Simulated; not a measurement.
# ScAs: further runs on the relaxed cell

The task here is to estimate one member of a computed series from the others.

Computed with an electronic-structure code (DFT PBE, scalar-relativistic, plane waves, PAW, unless a step's input says otherwise).

1 further run of the same task is left out (set aside as unsound or not needed).

## The structure to begin with

Symmetry: Fm-3m, No. 225, cubic system. Conventional cell: a = 5.484 Å, b = 5.484 Å, c = 5.484 Å, α = 90.00°, β = 90.00°, γ = 90.00°. Sc (site symmetry m-3m) is surrounded by 6 As at 2.74 Å. As (site symmetry m-3m) is surrounded by 6 Sc at 2.74 Å.

Structure file:

```cif
data_structure
_symmetry_space_group_name_H-M 'P 1'
_symmetry_Int_Tables_number 1
_cell_length_a 3.8778
_cell_length_b 3.8778
_cell_length_c 3.8778
_cell_angle_alpha 60.000
_cell_angle_beta 60.000
_cell_angle_gamma 60.000
_cell_volume 41.23
loop_
_atom_site_label
_atom_site_type_symbol
_atom_site_fract_x
_atom_site_fract_y
_atom_site_fract_z
_atom_site_occupancy
Sc1 Sc 0.00000 0.00000 0.00000 1
As1 As 0.50000 0.50000 0.50000 1
```

This cell was relaxed beforehand with the same method: volume 20.62 Å³/atom, gap on the mesh none (metal).

Set-up of the first run:

input.yaml

```yaml
crystal:
  lattice:
    - [0.0, 2.7419932504, 2.7419932504]
    - [2.7419932504, 0.0, 2.7419932504]
    - [2.7419932504, 2.7419932504, 0.0]
  atoms:
    - { symbol: Sc, position: [0.0, 0.0, 0.0] }
    - { symbol: As, position: [0.5, 0.5, 0.5] }
basis:
  ecutwfc: 420
kpoints:
  mp_grid: { grid: [14, 14, 14] }
  band_path:
    path:
      - [[0.0, 0.0, 0.0], [0.5, 0.0, 0.5], [0.625, 0.25, 0.625]]
      - [[0.375, 0.375, 0.75], [0.0, 0.0, 0.0], [0.5, 0.5, 0.5], [0.5, 0.25, 0.75], [0.5, 0.0, 0.5]]
    npoints: 14
hamiltonian:
  xc: pbe
scf:
  occupations: { method: gaussian, width: 0.1 }
  n_extra_bands: 6
output:
  forces: true
  stress: true
  eigenvalues: true
  populations: true
  dos: { projected: true, de: 0.02, nscf_kmesh: { grid: [21, 21, 21] } }
  bader: true
  write_density: true
  write_potential: true
  elf: true
  volumetric_format: npy
```

Run with:

```
> dft run input.yaml --threads 1 --pin off --max-ram 2560MiB --backend cpu --events-out ev --progress --plain --runs-dir out
```

Steps of the session up to this table: Electronic structure at the relaxed geometry; Back to the database's cell; The cell scaled to 0.97 of its volume; Point at V/V0 = 1.03; The cell scaled to 0.94 of its volume; Point at V/V0 = 1.06; Point at V/V0 = 0.91; The cell scaled to 1.10 of its volume; The cell scaled to 0.88 of its volume.

One table of the session follows, with a row left open; its other results are not shown here.

It belongs to the step «Energy against volume». 

| volume (Å³/atom) | energy above the lowest point (meV/atom) | pressure (GPa) |
| --- | --- | --- |
| 18.142 | 97.3 | 14.00 |
| 18.760 | 51.8 | 9.67 |
| 19.379 | ? | ? |
| 19.997 | 5.2 | 2.75 |
| 20.616 | 0.0 | -0.01 |
| 21.234 | 4.7 | -2.39 |
| 21.853 | 18.0 | -4.44 |
| 22.677 | 46.9 | -6.73 |

Q: Estimate the row for volume (Å³/atom) = 19.379 from the others.

Worked estimate for «energy above the lowest point (meV/atom)». A straight line through the neighbours (18.760, 51.8) and (19.997, 5.2) gives 51.8 + (5.2 − 51.8) × (19.379 − 18.760) / (19.997 − 18.760) = 28.5; a parabola fitted to 4 rows on both sides gives 21.8.

The run gave: energy above the lowest point (meV/atom): 21.8; pressure (GPa): 5.95. In «energy above the lowest point (meV/atom)» the line misses by +6.7 and the parabola by 0.0.

Wall times with 2 atoms in the input, where recorded: PBE single point (9 runs), 1.8 to 15 s each; PBE cell relaxation, 8.6 s. They ran on one thread of Intel Xeon 6975P-C (Granite Rapids). Each time covers all that its run computed. The hosts were shared, and the program was a development build.
